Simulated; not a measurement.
# CrAgS2 (R3m): a series of runs, part 2 of 2

### 4 Band structure, PBEsol, collinear spin, ferromagnetic start

The input, input.yaml:

```yaml
crystal:
  lattice:
    - [1.7487, 1.0096124157, 6.827]
    - [-1.7487, 1.0096124157, 6.827]
    - [0.0, -2.0192248315, 6.827]
  atoms:
    - { symbol: Ag, position: [0.844, 0.844, 0.844] }
    - { symbol: Cr, position: [0.0, 0.0, 0.0], spin: 3.0 }
    - { symbol: S, position: [0.2659, 0.2659, 0.2659] }
    - { symbol: S, position: [0.7287, 0.7287, 0.7287] }
kpoints:
  mp_grid: { grid: [9, 9, 9] }
  band_path:
    path:
      - [0.0, 0.0, 0.0]
      - [0.5, 0.0, 0.0]
      - [0.5, 0.1812466927, -0.1812466927]
    npoints: 8
scf:
  occupations: { method: fermi_dirac, width: 0.05 }
hamiltonian:
  xc: pbesol
  pseudopotentials: { kind: all_electron, datasets: crystal }
magnetization:
  spin_polarized: true
output:
  forces: true
  stress: true
  eigenvalues: true
  elf: true
  volumetric_format: npy
```

Potentials or basis: all-electron PAW datasets made for the crystal.

On the command line:

```sh
> dft run input.yaml --threads 4 --pin off --max-ram 12288MiB --backend cpu --events-out ev --progress --plain --runs-dir out
```

Log:

```text
Warning: RAYON_NUM_THREADS=4 ignored (pool sized by the plan → 4); use --threads N
basis.fft_grid_basis auto: the FFT boxes are laid along the combinations [[1, 0, -1], [0, 1, -1], [0, 0, 1]] of the cell's own vectors, 3.497, 3.497 and 7.119 Å long. The dense box has 20×20×45 points. Along the cell's own vectors, as sized, it would have 45×45×45, 5.06 times as many. Of the 6 symmetry operations that the crystal satisfies within crystal.symmetry.tolerance (time reversal apart; of a slab, those that keep its plane) the dense box along the cell's own vectors carries 6, and the one as laid loses 4 of those. basis.fft_grid_basis: typed keeps the cell's own vectors: state it where this run's energies or levels are differenced outside the engine with another run's, or held beside a run that keeps those vectors.
hamiltonian.pseudopotentials.datasets: crystal makes datasets for this crystal and solves the spheres of its atoms anew in each pass: cutoff 300.0 eV, the density's 1200.0 eV; for an error of 0.50 meV an atom under PBE, 2.0 meV for the cell; an energy difference from a run of another recipe may be off by several times the error for the cell, under r2SCAN by more, where some 0.1 meV an atom stays at smaller errors; S in spheres of 1.042 Å, 6 of its electrons in bands; Cr in spheres of 1.334 Å, 14 of its electrons in bands; Ag in spheres of 1.312 Å, 19 of its electrons in bands
Engine: dft, x86_64-unknown-linux-gnu
Pseudopotentials: kind: all_electron
Pseudopotential: Ag, paw, valence charge 19, recommended cutoff 300 eV (normal), crystal/all_electron/pbesol/scalar/gaussian/Ag, Koelling and Harmon's equation, gaussian nucleus
Pseudopotential: Cr, paw, valence charge 14, recommended cutoff 300 eV (normal), crystal/all_electron/pbesol/scalar/gaussian/Cr, Koelling and Harmon's equation, gaussian nucleus
Pseudopotential: S, paw, valence charge 6, recommended cutoff 300 eV (normal), crystal/all_electron/pbesol/scalar/gaussian/S, Koelling and Harmon's equation, gaussian nucleus
Functional definition: PBEsol
  exchange = pbesol_x
  correlation = pbesol_c
a search for the magnetic state begins, with frozen cores and fixed partial waves. It gives no result and prints no iterations
the search for the magnetic state of this step took 12 SCF iterations with frozen cores. It stayed in its first state, in which the spheres begin
Crystal: 4 atoms, lattice volume = 72.319 Å³
Basis set: ecut = 300 eV, 823 PW (Γ), FFT grids on a1−a3, a2−a3, a3, exchange–correlation on 40×40×90 points (8 copies of the dense FFT grid, shifted against one another)
Bands: 29, of which v1, the nominal top of the filled ones, is band 23 counted from 1 (22 counted from 0)
Symmetry: 6 space group operations
Space group: R3m (ITA 160), of the structure as read, at distance tolerance 4.2e-5 Å
Magnetic group: BNS 160.65 (UNI 1295), of the structure as read, at distance tolerance 4.2e-5 Å
k-points: 85 of 729 (time reversal used)
Non-local potential: Ag, projectors of the file, l = 0: 3, l = 1: 2, l = 2: 2
Non-local potential: Cr, projectors of the file, l = 0: 2, l = 1: 2, l = 2: 2
Non-local potential: S, projectors of the file, l = 0: 1, l = 1: 1, l = 2: 2
PAW form: soft (Blöchl's): semilocal exchange-correlation on the pseudo side does not see the compensation charge
PAW one-centre angular grid: Ag, 590 points (default); XC on its mesh's 1859 points in the sphere
[... 36 lines left out ...]
Past the cutoffs: a stress includes 0.0004 GPa for waves and charges beyond them, in addition to the slope of what the spheres take
In the spheres:  the bands' charges fall short by 7.6e-7 e at most (sound up to 1e-3)
Fermi energy:    11.395814 eV
--- Per-component energies (eV) ---
  E_band       = -542.183959
  E_kinetic    = 550.429818
  E_local      = -3995.048881  (includes V_loc(G=0)·N_el)
  E_nonlocal   = -278.447904
  E_hartree    = 2034.320334
  E_xc         = -245.658103
  E_vxc        = -318.719925  (∫ρ·V_xc dr)
  E_paw        = -197076.685883  (= ΣΔE_a)
  E_vpaw       = -9163.625435  (= ΣTr[D̂ρ^β])
  E_ewald      = -4431.638060
  E_smearing   = -0.000062  (= −TS)
  E_closure    = 8594.587596  (closes the sum)
  Σ components = -194848.141145   (vs F -194848.141145, Δ=0.00e0)
  The terms above E_closure are by the made datasets' own strengths, without shells solved beside the bands.
--- Forces (eV/Å), atoms counted from 1 ---
  atom   1  Ag     0.00000000    -0.00000000     0.42403125
  atom   2  Cr     0.00000000     0.00000000    -0.08812862
  atom   3  S      0.00000000    -0.00000000     0.24052231
  atom   4  S     -0.00000000     0.00000000    -0.57638653
  max |Σ_I F_I| component: 3.84e-5 eV/Å
--- Stress (GPa, compression-positive) ---
       -3.386930       0.000000      -0.000000
        0.000000      -3.386930       0.000000
       -0.000000       0.000000      -4.456421
  P = ⅓ Tr σ = -3.7434 GPa (-37.434 kbar)
--- Band table (eV; the first three rows and the last of 170) ---
  k-point 0 ↑: bands = ["-80.1595", "-61.3349", "-43.7457", "-43.6507", "-43.6507", "-32.8136", "-32.7811", "-32.7811", "-3.0938", "-1.6562", "4.5904", "6.3156", "6.9762", "6.9762", "7.3048", "7.3048", "7.6772", "7.6772", "9.6526", "9.7719", "9.7719", "9.9161", "10.8831", "10.8831", "13.0066", "13.2824"]
  k-point 1 ↑: bands = ["-80.1594", "-61.3346", "-43.7456", "-43.6519", "-43.6510", "-32.8131", "-32.7844", "-32.7819", "-2.9630", "-1.6113", "4.7413", "6.3577", "6.8785", "6.9793", "7.1142", "7.3161", "7.5068", "7.7476", "9.3739", "9.5698", "9.7747", "10.1097", "10.5789", "11.0037", "12.6892", "13.1605"]
  k-point 2 ↑: bands = ["-80.1593", "-61.3341", "-43.7453", "-43.6551", "-43.6518", "-32.8118", "-32.7928", "-32.7840", "-2.5991", "-1.4979", "5.1231", "6.2848", "6.4672", "6.8697", "6.9298", "7.3836", "7.4288", "7.8803", "8.4434", "9.2914", "9.7549", "10.2475", "10.5935", "11.0292", "12.0819", "12.9804"]
  k-point 84 ↓: bands = ["-80.1570", "-58.4351", "-43.7367", "-43.6521", "-43.6512", "-29.9969", "-29.9080", "-29.9050", "-2.7543", "-1.8372", "5.4502", "6.6814", "6.9362", "7.0721", "7.2875", "7.3609", "7.5681", "8.7441", "8.8351", "9.7964", "10.2082", "12.4351", "12.6904", "13.1989", "13.8534", "14.5111"]
```

Run time: 2 min. Hardware: 4 threads of Intel Xeon at 2.50GHz (Skylake/Cascade Lake), shared host; peak memory 2.1 GiB.

What came out:

* Free energy: -194848.1411 eV
* Pressure: -3.7 GPa
* Largest force: 0.576 eV/Å
* Band gap on the k mesh: 0.64 eV, indirect (least direct gap 0.79 eV)
* Band gap along the path: 0.90 eV, indirect (least direct gap 1.07 eV)
* Net moment: 3.00 μB per cell
* Absolute moment: 3.25 μB per cell
* Site moments: Ag +0.01; Cr +2.66; S -0.02, -0.06 μB

Forces in eV/Å, atoms in the order of the input:
```
Ag   0.000  0.000  0.424
Cr   0.000  0.000 -0.088
S    0.000  0.000  0.241
S    0.000  0.000 -0.576
```

Stress tensor (GPa, compression positive):
```
-3.39  0.00  0.00
 0.00 -3.39  0.00
 0.00  0.00 -4.46
```

Levels at the corners of the path, in eV from the valence-band top:
Spin up:
| point | band 21 | band 22 | band 23 | band 24 | band 25 | band 26 | band 27 | band 28 |
| --- | --- | --- | --- | --- | --- | --- | --- | --- |
| Γ | -1.28 | -1.14 | -0.17 | -0.17 | 1.95 | 2.23 | 2.23 | 5.50 |
| L | -1.51 | -1.25 | -0.74 | -0.52 | 1.49 | 1.85 | 3.88 | 5.05 |
| B1 | -1.88 | -1.03 | -0.45 | -0.38 | 1.21 | 1.72 | 3.90 | 4.47 |
Spin down:
```
point  band 19  band 20  band 21  band 22  band 23  band 24
    Γ    -1.39    -0.17    -0.17     1.04     1.34     1.34
    L    -2.47    -1.79    -1.42     0.90     2.22     2.38
   B1    -2.64    -1.77    -1.55     1.73     2.03     2.26
```

Caveat: a cell with one magnetic atom can't hold antiferromagnetic order, which such compounds often take. A hybrid or GW would open this gap; PBEsol tends to underestimate it.

### 5 Band structure, PBEsol, collinear spin, ferromagnetic start

input.yaml, as its differences from that of step 4:

```diff
@@ -22,3 +22,6 @@
   xc: pbesol
-  pseudopotentials: { kind: all_electron, datasets: crystal }
+  pseudopotentials:
+    kind: all_electron
+    lapw: { basis_error: 0.002 }
+    dirac_shells: { Ag: ["3p", "3d"], Cr: ["2p"], S: ["2p"] }
 magnetization:
@@ -29,3 +32 @@
   eigenvalues: true
-  elf: true
-  volumetric_format: npy
```

Potentials or basis: all-electron LAPW, inner shells corrected to Dirac's equation.

On the command line:

```sh
> dft run input.yaml --threads 4 --pin off --max-ram 12288MiB --backend cpu --events-out ev --progress --plain --runs-dir out
```

Run time: 1.8 min. Hardware: 4 threads of Intel Xeon at 2.50GHz (Skylake/Cascade Lake), shared host; peak memory 1 GiB.

It converged, with:

| Quantity | Value |
| --- | --- |
| Free energy | -194880.5664 eV |
| Pressure | -3.7 GPa |
| Largest force | 0.577 eV/Å |
| Band gap on the k mesh | 0.64 eV, indirect (least direct gap 0.79 eV) |
| Band gap along the path | 0.90 eV, indirect (least direct gap 1.07 eV) |
| Net moment | 3.00 μB per cell |
| Absolute moment | 3.26 μB per cell |
| Site moments | Ag +0.02; Cr +2.91; S -0.02, -0.06 μB |

Forces on the atoms (eV/Å):
```
Ag   0.000  0.000  0.424
Cr   0.000  0.000 -0.088
S    0.000  0.000  0.241
S    0.000  0.000 -0.577
```

Stress tensor (GPa, compression positive):
```
-3.38  0.00  0.00
 0.00 -3.38  0.00
 0.00  0.00 -4.44
```

Levels at the corners of the path, in eV from the valence-band top:
Spin up:
| point | band 35 | band 36 | band 37 | band 38 | band 39 | band 40 |
| --- | --- | --- | --- | --- | --- | --- |
| Γ | -1.14 | -0.17 | -0.17 | 1.95 | 2.23 | 2.23 |
| L | -1.25 | -0.74 | -0.52 | 1.49 | 1.85 | 3.89 |
| B1 | -1.03 | -0.45 | -0.38 | 1.21 | 1.71 | 3.90 |
Spin down:
```csv
point,band 31,band 32,band 33,band 34,band 35,band 36,band 37,band 38
Γ,-2.67,-1.39,-0.17,-0.17,1.04,1.34,1.34,2.55
L,-2.65,-2.47,-1.79,-1.42,0.90,2.22,2.38,2.97
B1,-2.95,-2.64,-1.77,-1.55,1.73,2.03,2.26,2.50
```

Caveat: a cell with one magnetic atom can't hold antiferromagnetic order, which such compounds often take. A hybrid or GW would open this gap; PBEsol tends to underestimate it.

### 6 Overview

```csv
potentials or basis,cutoff (eV),basis error allowed,gap on the mesh (eV),pressure (GPa),moment (μB),largest force (eV/Å)
"all-electron LAPW, scalar-relativistic",265,0.002 eV/atom,0.64,-3.7,3.00,0.58
"all-electron LAPW, non-relativistic",266,0.002 eV/atom,0.73,-1.6,3.00,0.96
all-electron PAW datasets made for the crystal,300,-,0.64,-3.7,3.00,0.58
"all-electron LAPW, inner shells corrected to Dirac's equation",265,0.002 eV/atom,0.64,-3.7,3.00,0.58
```

Alike in all rows: task band structure; level PBEsol; spin collinear, ferromagnetic start; cell as given; k mesh 9 × 9 × 9; smearing fermi-dirac 0.05 eV.

Caveats: a cell with one magnetic atom can't hold antiferromagnetic order, which such compounds often take; relativity is left out, which matters for the heavier elements (some runs).

Compare energies only between runs with the same functional and basis.
